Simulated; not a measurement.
TaCuN2:

```
Ta Cu N
1.0
     1.56800    0.90529    5.81267
    -1.56800    0.90529    5.81267
     0.00000   -1.81057    5.81267
Ta Cu N
1 1 2
Cartesian
  -0.0641 0.0351 8.7290
  -0.0101 -0.0028 0.0332
  0.0039 0.0248 15.3595
  0.0374 -0.0056 2.0913
```

The cell isn't the ideal one: atoms moved at random, drawn with an rms of 0.05 Å.

A run of the program on this cell left the log below. Logs are shortened: lines on timing, memory, paths and dates and some standing lists are left out, and cuts for length are marked.

```text
Warning: RAYON_NUM_THREADS=2 ignored (pool sized by the plan → 2); use --threads N
basis.fft_grid_basis auto: the FFT boxes are laid along the combinations [[1, -1, 0], [0, 1, 0], [0, -1, 1]] of the cell's own vectors, 3.136, 6.088 and 3.136 Å long. The dense box has 24×45×24 points. Along the cell's own vectors, as sized, it would have 45×45×45, 3.52 times as many. basis.fft_grid_basis: typed keeps the cell's own vectors: state it where this run's energies or levels are differenced outside the engine with another run's, or held beside a run that keeps those vectors. Those combinations have planes normal to reciprocal vector 3, as the cell's own vectors have. Each planar average written beside output.write_density, output.write_potential has a row for each plane of the box: 24. The volumetric files lie along those combinations, not along the cell's own vectors: a cube or XSF file states them, and fields.json those of NumPy files.
Engine: dft, aarch64-unknown-linux-gnu
Pseudopotentials: kind: paw
Pseudopotential: Ta, paw, valence charge 13, recommended cutoff 420 eV (normal), Ta.paw
Pseudopotential: Cu, paw, valence charge 19, recommended cutoff 420 eV (normal), Cu.paw
Pseudopotential: N, paw, valence charge 5, recommended cutoff 420 eV (normal), N.paw
Functional definition: PBEsol
  exchange = pbesol_x
  correlation = pbesol_c
Crystal: 4 atoms, lattice volume = 49.506 Å³
Basis set: ecut = 420 eV, 973 PW (Γ), FFT grids on a1−a2, a2, −a2+a3, exchange–correlation on 48×90×48 points (8 copies of the dense FFT grid, shifted against one another)
Bands: 26, of which v1, the nominal top of the filled ones, is band 21 counted from 1 (20 counted from 0)
Symmetry: 1 space group operations
Space group: P1 (ITA 1), of the structure as read, at distance tolerance 3.7e-5 Å
k-points: 504 of 1000 (time reversal used)
Non-local potential: Ta, projectors of the file, l = 0: 3, l = 1: 2, l = 2: 2, l = 3: 1
Non-local potential: Cu, projectors of the file, l = 0: 3, l = 1: 2, l = 2: 3, l = 3: 1
Non-local potential: N, projectors of the file, l = 0: 2, l = 1: 2, l = 2: 1
PAW form: soft (Blöchl's): semilocal exchange-correlation on the pseudo side does not see the compensation charge
PAW frozen core: Ta, regenerated for the run's functional, and the local potential with it (the file was generated under x = pbe(κ = 0.804, μ = 0.2195149727645171), c = pbe(β = 0.06672455060314922))
PAW frozen core: Cu, regenerated for the run's functional, and the local potential with it (the file was generated under x = pbe(κ = 0.804, μ = 0.2195149727645171), c = pbe(β = 0.06672455060314922))
PAW frozen core: N, regenerated for the run's functional, and the local potential with it (the file was generated under x = pbe(κ = 0.804, μ = 0.2195149727645171), c = pbe(β = 0.06672455060314922))
[... 17 lines left out ...]
Free energy (F): -17152.927980 eV
Harris-Foulkes:  -17152.927980 eV  (|F-HF|=2.27e-8)
Internal energy: -17152.927980 eV  (E = F + TS)
E sigma→0 (E₀):  -17152.927980 eV
Entropy (-TS):   -0.000000 eV (-0.000 meV/atom)
Fermi energy:    13.033822 eV
--- Per-component energies (eV) ---
  E_band       = -573.051651
  E_kinetic    = 934.323459
  E_local      = -6075.846765  (includes V_loc(G=0)·N_el)
  E_nonlocal   = 510.856888
  E_hartree    = 2572.759548
  E_xc         = -424.472390
  E_vxc        = -470.277825  (∫ρ·V_xc dr)
  E_paw        = -10152.472759  (= ΣΔE_a)
  E_vpaw       = -617.625371  (= ΣTr[D̂ρ^β])
  E_aug_tail   = 0.000552  (compensation charges beyond the density's cutoff)
  E_ewald      = -4518.552559
  E_core_change = 0.476046  (= ΣΔE_core)
  E_smearing   = -0.000000  (= −TS)
  E_closure    = 0.000000  (closes the sum)
  Σ components = -17152.927980   (vs F -17152.927980, Δ=0.00e0)
--- Forces (eV/Å), atoms counted from 1 ---
  atom   1  Ta     1.43234478    -0.46298638     0.24527514
  atom   2  Cu     0.11868762     0.01429811    -0.11415884
  atom   3  N     -0.17177434    -0.37893816     6.72939415
  atom   4  N     -1.37922774     0.82761196    -6.86069615
  max |Σ_I F_I| component: 1.86e-4 eV/Å
--- Stress (GPa, compression-positive) ---
       30.249709      -1.873837       3.116055
       -1.873837      26.541031      -3.135220
        3.116054      -3.135218       3.843820
  P = ⅓ Tr σ = 20.2115 GPa (202.115 kbar)
--- Band table (eV; the first three rows and the last of 504) ---
  k-point 0: bands = ["-98.7620", "-56.4138", "-56.2474", "-56.2466", "-55.3558", "-22.0986", "-21.8271", "-21.7890", "-4.0818", "0.0687", "5.4798", "6.1000", "6.1094", "9.4790", "10.2005", "10.7814", "10.7818", "11.0171", "11.0376", "12.0450", "12.0534", "14.0290", "14.5809", "14.6673", "17.2064", "20.4422"]
  k-point 1: bands = ["-98.7620", "-56.4138", "-56.2480", "-56.2468", "-55.3519", "-22.0876", "-21.8786", "-21.8333", "-3.8354", "-0.1542", "5.6613", "6.1202", "6.3385", "9.5036", "10.4438", "10.7371", "10.8128", "10.9707", "11.0394", "11.2279", "12.0127", "14.1178", "14.4874", "15.4938", "17.2848", "20.1924"]
  k-point 2: bands = ["-98.7619", "-56.4136", "-56.2494", "-56.2472", "-55.3419", "-22.0935", "-22.0414", "-21.8798", "-3.1882", "-0.6458", "6.1249", "6.3341", "6.8162", "9.2142", "10.1652", "10.7107", "10.8196", "10.9464", "10.9742", "11.2612", "11.5520", "14.3551", "15.0917", "16.1842", "17.2577", "19.6588"]
  k-point 503: bands = ["-98.7620", "-56.4138", "-56.2474", "-56.2466", "-55.3557", "-22.0989", "-21.8271", "-21.7890", "-4.0218", "-0.1636", "6.0848", "6.1372", "6.6125", "8.2691", "9.8124", "10.6400", "10.6446", "10.7921", "10.7933", "12.4612", "12.4794", "14.5194", "14.6584", "15.2975", "16.8375", "20.2420"]
```

Question: Write the input and the command behind it.

Answer: Single point with PBEsol, no spin polarisation. The files as run (others can give the same):

input.yaml
```yaml
crystal:
  lattice:
    - [1.568, 0.9052852221, 5.8126666667]
    - [-1.568, 0.9052852221, 5.8126666667]
    - [0.0, -1.8105704442, 5.8126666667]
  atoms:
    - { symbol: Ta, position: [0.486584, 0.527465, 0.487665] }
    - { symbol: Cu, position: [-0.001834, 0.004609, 0.002938] }
    - { symbol: "N", position: [0.886611, 0.88414, 0.871669] }
    - { symbol: "N", position: [0.130814, 0.106975, 0.121997] }
hamiltonian:
  xc: pbesol
  pseudopotentials: { kind: paw }
kpoints:
  mp_grid: { grid: [10, 10, 10] }
scf:
  occupations: { method: fermi_dirac, width: 0.05 }
output:
  forces: true
  stress: true
  eigenvalues: true
  write_density: true
  write_potential: true
  elf: true
  volumetric_format: npy
```

Potentials or basis: built-in PAW.
Command:
```console
$ dft run input.yaml --threads 2 --pin off --max-ram 5632MiB --backend cpu --events-out ev --progress --plain --runs-dir out
```

Caveat: the pressure holds a Pulay correction of +0.4 GPa for the finite cutoff; spin-orbit coupling is left out, which moves the levels of the heavy elements; the PAW data sets come from PBE, with cores solved anew for the run's functional, which leaves a small shift of forces and pressure.
